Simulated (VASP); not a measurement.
# LiTaO3 (R3c) in VASP: notebook, part 2 of 2

VASP 6.6.1.

### 3 Density of states, PBE+U

File POSCAR:

```
LiTaO3
1.0
    2.5770000000      1.4878316437      4.5943333333
   -2.5770000000      1.4878316437      4.5943333333
    0.0000000000     -2.9756632874      4.5943333333
Ta O Li
2 6 2
Direct
    0.4991000000      0.4991000000      0.4991000000
    0.9991000000      0.9991000000      0.9991000000
    0.1363000000      0.7735700000      0.3807300000
    0.7735700000      0.3807300000      0.1363000000
    0.3807300000      0.1363000000      0.7735700000
    0.8807300000      0.2735700000      0.6363000000
    0.6363000000      0.8807300000      0.2735700000
    0.2735700000      0.6363000000      0.8807300000
    0.2192000000      0.2192000000      0.2192000000
    0.7192000000      0.7192000000      0.7192000000
```

File INCAR.step1:

```
SYSTEM = LiTaO3
PREC     = Accurate       ! precision mode
ENCUT    = 520            ! plane-wave cutoff, eV
EDIFF    = 1E-7           ! SCF threshold, eV
ISMEAR   = -1             ! smearing method
SIGMA    = 0.05           ! smearing width, eV
LREAL    = .FALSE.        ! projectors in reciprocal space
LASPH    = .TRUE.         ! aspherical terms in the spheres
NELM     = 100            ! most SCF steps
ALGO     = Normal         ! electronic algorithm
ISIF     = 2              ! what is computed and relaxed
LWAVE    = .FALSE.        ! write WAVECAR
LCHARG   = .TRUE.         ! write CHGCAR
LMAXMIX  = 4              ! l up to which the mixer works
LDAU     = .TRUE.         ! DFT+U
LDAUTYPE = 2            
LDAUL    = 2 -1 -1        ! shell
LDAUU    = 5 0 0          ! U, eV
LDAUJ    = 0 0 0        
LDAUPRINT= 1            
GGA      = PE             ! functional
```

File KPOINTS.step1:

```
Automatic mesh
0
G
  5 5 5
  0 0 0
```

File INCAR.step2:

```
SYSTEM = LiTaO3
PREC     = Accurate       ! precision mode
ENCUT    = 520            ! plane-wave cutoff, eV
EDIFF    = 1E-7           ! SCF threshold, eV
ISMEAR   = -5             ! smearing method
SIGMA    = 0.05           ! smearing width, eV
LREAL    = .FALSE.        ! projectors in reciprocal space
LASPH    = .TRUE.         ! aspherical terms in the spheres
NELM     = 100            ! most SCF steps
ALGO     = Normal         ! electronic algorithm
ISIF     = 2              ! what is computed and relaxed
LWAVE    = .FALSE.        ! write WAVECAR
LCHARG   = .FALSE.        ! write CHGCAR
LMAXMIX  = 4              ! l up to which the mixer works
LDAU     = .TRUE.         ! DFT+U
LDAUTYPE = 2            
LDAUL    = 2 -1 -1        ! shell
LDAUU    = 5 0 0          ! U, eV
LDAUJ    = 0 0 0        
LDAUPRINT= 1            
GGA      = PE             ! functional
LORBIT   = 10             ! projections on sites
NEDOS    = 1001           ! points of the DOS
ICHARG   = 11             ! starting density
```

File KPOINTS.step2:

```
Automatic mesh
0
G
  8 8 8
  0 0 0
```

Potentials or basis: VASP PAW PBE potentials, release 64 (Ta_pv, O, Li_sv).

The run is started by

```sh
$ cat potpaw_PBE.64/Ta_pv/POTCAR potpaw_PBE.64/O/POTCAR potpaw_PBE.64/Li_sv/POTCAR > POTCAR
$ cp INCAR.step1 INCAR
$ cp KPOINTS.step1 KPOINTS
$ mpirun -np 1 vasp_std > vasp.out
$ cp INCAR.step2 INCAR
$ cp KPOINTS.step2 KPOINTS
$ mpirun -np 1 vasp_std > vasp.out
```

OUTCAR:

```text
SYSTEM = LiTaO3
   PREC = Accurate
   ENCUT = 520
   EDIFF = 1E-7
   ISMEAR = -5
   LREAL = .FALSE.
   LASPH = .TRUE.
   NELM = 100
   ISIF = 2
   GGA = PE
   LORBIT = 10
   ICHARG = 11

 ion  position               nearest neighbor table
   1  0.499  0.499  0.499-   5 1.91   4 1.91   3 1.91   7 2.07   8 2.07   6 2.07  10 3.03   9 3.07
                             9 3.07   9 3.07
   2  0.999  0.999  0.999-   7 1.91   6 1.91   8 1.91   5 2.07   3 2.07   4 2.07   9 3.03  10 3.07
                            10 3.07  10 3.07
   3  0.136  0.774  0.381-   1 1.91  10 2.04   2 2.07
   4  0.774  0.381  0.136-   1 1.91  10 2.04   2 2.07
   5  0.381  0.136  0.774-   1 1.91  10 2.04   2 2.07
   6  0.881  0.274  0.636-   2 1.91   9 2.04   1 2.07
[... 1294 lines left out ...]
      0.00000      0.00000      6.87910         0.000000      0.000000      1.358215
      0.00000      0.00000     13.77060         0.000000      0.000000      1.358215
     -1.64224      0.22081      5.92945        -0.884046     -0.178600     -0.441129
      1.01235      1.31182      5.92945         0.287351      0.854906     -0.441129
      0.62990     -1.53263      5.92945         0.596695     -0.676306     -0.441129
      1.56465     -0.17601      8.22661        -0.287351      0.854906     -0.441129
     -0.62990      1.44303      8.22661        -0.596695     -0.676306     -0.441129
     -0.93476     -1.26702      8.22661         0.884046     -0.178600     -0.441129
      0.00000      0.00000      3.02123         0.000000      0.000000     -0.034827
      0.00000      0.00000      9.91273         0.000000      0.000000     -0.034827
 -----------------------------------------------------------------------------------
    total drift:                               -0.000000      0.000000     -0.001060

  FREE ENERGIE OF THE ION-ELECTRON SYSTEM (eV)
  ---------------------------------------------------
  free  energy   TOTEN  =       -76.4202420838 eV

  energy  without entropy=      -76.4202420838  energy(sigma->0) =      -76.42024208

 total charge

# of ion       s       p       d       tot
------------------------------------------
    1        0.377   6.382   1.905   8.664
    2        0.377   6.382   1.905   8.664
    3        1.563   3.563   0.000   5.126
    4        1.563   3.563   0.000   5.126
    5        1.563   3.563   0.000   5.126
    6        1.563   3.563   0.000   5.126
    7        1.563   3.563   0.000   5.126
    8        1.563   3.563   0.000   5.126
    9        2.015   0.048   0.000   2.063
   10        2.015   0.048   0.000   2.063
--------------------------------------------------
tot         14.165  34.237   3.810  52.212
```

OUTCAR.step1:

```text
SYSTEM = LiTaO3
   PREC = Accurate
   ENCUT = 520
   EDIFF = 1E-7
   ISMEAR = -1
   LREAL = .FALSE.
[... 1100 lines left out ...]
     -0.93476     -1.26702      8.22661         0.884156     -0.178725     -0.441078
      0.00000      0.00000      3.02123         0.000000      0.000000     -0.034858
      0.00000      0.00000      9.91273         0.000000      0.000000     -0.034858
 -----------------------------------------------------------------------------------
    total drift:                               -0.000000      0.000000     -0.001008

  FREE ENERGIE OF THE ION-ELECTRON SYSTEM (eV)
  ---------------------------------------------------
  free  energy   TOTEN  =       -76.4201524884 eV

  energy  without entropy=      -76.4201524884  energy(sigma->0) =      -76.42015249
```

OSZICAR.step1:

```text
N       E                     dE             d eps       ncg     rms          rms(c)
DAV:   1     0.610581971010E+03    0.61058E+03   -0.35309E+04  1460   0.178E+03
DAV:   2    -0.470503173369E+02   -0.65763E+03   -0.63748E+03  1808   0.477E+02
DAV:   3    -0.923916345722E+02   -0.45341E+02   -0.45169E+02  1930   0.125E+02
DAV:   4    -0.947167096314E+02   -0.23251E+01   -0.23212E+01  2480   0.221E+01
DAV:   5    -0.949214062196E+02   -0.20470E+00   -0.20468E+00  1954   0.374E+00    0.509E+01
DAV:   6    -0.766076246858E+02    0.18314E+02   -0.86924E+01  1632   0.552E+01    0.197E+01
DAV:   7    -0.764950088014E+02    0.11262E+00   -0.43591E+00  1736   0.110E+01    0.102E+01
DAV:   8    -0.764156015707E+02    0.79407E-01   -0.84235E-01  1700   0.524E+00    0.762E-01
DAV:   9    -0.764159564510E+02   -0.35488E-03   -0.67736E-02  1864   0.139E+00    0.410E-01
DAV:  10    -0.764201063009E+02   -0.41498E-02   -0.92061E-03  1798   0.795E-01    0.149E-01
DAV:  11    -0.764201484249E+02   -0.42124E-04   -0.28434E-03  1648   0.294E-01    0.583E-02
DAV:  12    -0.764201560656E+02   -0.76407E-05   -0.30212E-04  1658   0.112E-01    0.321E-02
DAV:  13    -0.764201523280E+02    0.37376E-05   -0.60735E-05  1804   0.497E-02    0.660E-03
DAV:  14    -0.764201528568E+02   -0.52880E-06   -0.60312E-06  2196   0.138E-02    0.257E-03
DAV:  15    -0.764201524632E+02    0.39362E-06   -0.11068E-06  1604   0.566E-03    0.128E-03
DAV:  16    -0.764201524884E+02   -0.25271E-07   -0.95119E-08   914   0.238E-03
   1 F= -.76420152E+02 E0= -.76420152E+02  d E =-.492852E-11
```

Wall time 3.7 min (1 thread of AMD EPYC 9R45 (Zen 5), shared host); peak memory 0.35 GiB.

Results:

- Valence electrons inside the program's atomic spheres: Ta 8.66; O 5.13; Li 2.06

States per cell in windows of 1 eV (zero at the valence-band top; states under -8 eV left out):
| from (eV) | total | Ta1_d | Ta2_d | O3_p | O4_p | O5_p | O6_p |
| --- | --- | --- | --- | --- | --- | --- | --- |
| -8.0 | 0.00 | 0.00 | 0.00 | 0.00 | 0.00 | 0.00 | 0.00 |
| -7.0 | 0.00 | 0.00 | 0.00 | 0.00 | 0.00 | 0.00 | 0.00 |
| -6.0 | 0.00 | 0.00 | 0.00 | 0.00 | 0.00 | 0.00 | 0.00 |
| -5.0 | 5.75 | 0.57 | 0.57 | 0.48 | 0.48 | 0.48 | 0.48 |
| -4.0 | 6.32 | 0.47 | 0.47 | 0.53 | 0.53 | 0.53 | 0.53 |
| -3.0 | 6.32 | 0.33 | 0.33 | 0.58 | 0.58 | 0.58 | 0.58 |
| -2.0 | 6.31 | 0.17 | 0.17 | 0.65 | 0.65 | 0.65 | 0.65 |
| -1.0 | 11.65 | 0.14 | 0.14 | 1.36 | 1.36 | 1.36 | 1.36 |
| 0.0 | 0.00 | 0.00 | 0.00 | 0.00 | 0.00 | 0.00 | 0.00 |
| 1.0 | 0.00 | 0.00 | 0.00 | 0.00 | 0.00 | 0.00 | 0.00 |
| 2.0 | 0.00 | 0.00 | 0.00 | 0.00 | 0.00 | 0.00 | 0.00 |
| 3.0 | 0.00 | 0.00 | 0.00 | 0.00 | 0.00 | 0.00 | 0.00 |
| 4.0 | 1.39 | 0.49 | 0.49 | 0.02 | 0.02 | 0.02 | 0.02 |
| 5.0 | 5.44 | 1.77 | 1.77 | 0.12 | 0.12 | 0.12 | 0.12 |
| 6.0 | 5.54 | 1.79 | 1.79 | 0.16 | 0.16 | 0.16 | 0.16 |
| 7.0 | 0.00 | 0.00 | 0.00 | 0.00 | 0.00 | 0.00 | 0.00 |

Eigenvalues of the final occupation matrices:
```tsv
site	spin	trace	eigenvalues
site 1 d	1	0.98	0.13 0.13 0.14 0.29 0.29
site 1 d	2	0.98	0.13 0.13 0.14 0.29 0.29
site 2 d	1	0.98	0.13 0.13 0.14 0.29 0.29
site 2 d	2	0.98	0.13 0.13 0.14 0.29 0.29
```

 Spin-orbit coupling is left out, which matters for the levels of Ta.
